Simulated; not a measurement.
# CdI2 under changes of volume

One of the cells (35.663 Å³/atom); the others are scaled copies at fixed shape and fractional positions:

```xyz
3
Lattice="4.2440 0.0000 0.0000 -2.1220 3.6754 0.0000 0.0000 0.0000 6.8590" Properties=species:S:1:pos:R:3 pbc="T T T"
I     2.1220    1.2251    5.1497
I     0.0000    2.4503    1.7093
Cd    0.0000    0.0000    0.0000
```

- Program: an electronic-structure code
- Functional: PBE
- Potentials or basis: built-in PAW
- Cutoff: 420 eV (not typed: the program's choice for these potentials)
- k mesh: 7 × 7 × 4
- Occupations: fermi-dirac, width 0.05 eV
- Spin: no spin polarisation

```tsv
volume (Å³/atom)	energy over the lowest point (meV/atom)	pressure (GPa)	gap on the mesh (eV)	largest force (eV/Å)
33.523	53.07	4.6	2.47	0.507
34.237	35.06	3.6	2.45	0.368
34.950	21.27	2.7	2.44	0.240
35.663	?	?	?	?
36.377	4.61	1.1	2.40	0.015
37.090	0.96	0.5	2.36	0.084
37.803	0.00	-0.1	2.30	0.175
```

Problem. What does the run at 35.663 Å³/atom give?

Solution. Energy over the lowest point 11.26 meV/atom; pressure 1.9 GPa; gap on the mesh 2.42 eV; largest force 0.122 eV/Å.

Worked out: A Birch-Murnaghan fit of order 3 (a polynomial in V^(-2/3)) to the other rows has its minimum at 37.72 Å³/atom with B0 = V·E''(V) = 29 GPa and B' = 4.9 at fixed shape and positions, which overstates the stiffness. It gives 11.27 meV/atom at 35.663 Å³/atom, against the run's 11.26, and -dE/dV = 1.9 GPa, against 1.9. A parabola through the other rows of the gap, of slope -1.33 eV per unit of ln V there, gives 2.42 eV, against the run's 2.42.

Energies are extrapolated to zero smearing.

Caveats: odd divisions of the mesh miss points on the zone boundary, where band edges often lie, so the gap on the mesh can be too wide; spin-orbit coupling is left out, which moves the levels of the heavy elements; this functional lacks dispersion, which binds the layers, so the pressure and a relaxed spacing across them are unreliable.

A mesh can miss the band edges.

Timing: 7 timed runs behind this (PBE single point; inputs of 3 atoms) took 3 to 4.3 s of wall time each (median 3.7 s), on 2 threads of Intel Xeon at 2.7 GHz. Launch command: `dft run input.yaml --threads 2 --pin off --max-ram 5632MiB --backend cpu --events-out ev --progress --plain --runs-dir out`. The hosts were shared, so the times are rough. The program was a development build.
